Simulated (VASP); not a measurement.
## CuPt under changes of volume

One of the cells (13.415 Å³/atom); the others are scaled copies at fixed shape and fractional positions:

```
Pt Cu
1.0
     1.34804    0.77829    4.26222
    -1.34804    0.77829    4.26222
     0.00000   -1.55658    4.26222
Pt Cu
1 1
Direct
  0.50000 0.50000 0.50000
  0.00000 0.00000 0.00000
```

The cell comes from a database or a generator and needn't be the stable form of this composition.

```yaml
Program: VASP 6.6.1
Functional: PBEsol
Potentials_or_basis: VASP PAW PBE potentials, release 64 (Pt, Cu)
Cutoff: 520 eV
k_mesh: 10 × 10 × 10
Occupations: fermi-dirac, width 0.05 eV
Spin: no spin polarisation
```

| volume (Å³/atom) | energy over the lowest point (meV/atom) | pressure (GPa) |
| --- | --- | --- |
| 12.879 | ? | ? |
| 13.147 | 4.13 | 4.9 |
| 13.415 | 0.00 | 0.0 |
| 13.684 | 3.55 | -3.9 |
| 13.952 | 13.88 | -8.1 |

**Question.** What does the run at 12.879 Å³/atom give?

**Answer.** Energy over the lowest point 16.96 meV/atom; pressure 10.4 GPa.

Worked out: A Birch-Murnaghan fit of order 2 (a polynomial in V^(-2/3)) to the other rows has its minimum at 13.42 Å³/atom with B0 = V·E''(V) = 226 GPa at fixed shape and positions, which overstates the stiffness. It gives 16.60 meV/atom at 12.879 Å³/atom, against the run's 16.96, and -dE/dV = 10.1 GPa, against 10.4.

Energies are extrapolated to zero smearing.

Caveats: the PAW data sets were made with another functional, which shifts forces and pressure a little.

Run times: 5 timed runs behind this (PBEsol equation of state; inputs of 2 atoms) took 48 to 62 s of wall time each (median 54 s), on one MPI rank of Intel Xeon 6975P-C (Granite Rapids). Launch command: `mpirun -np 1 vasp_std > vasp.out`. The hosts were shared with other jobs, which can slow a run.
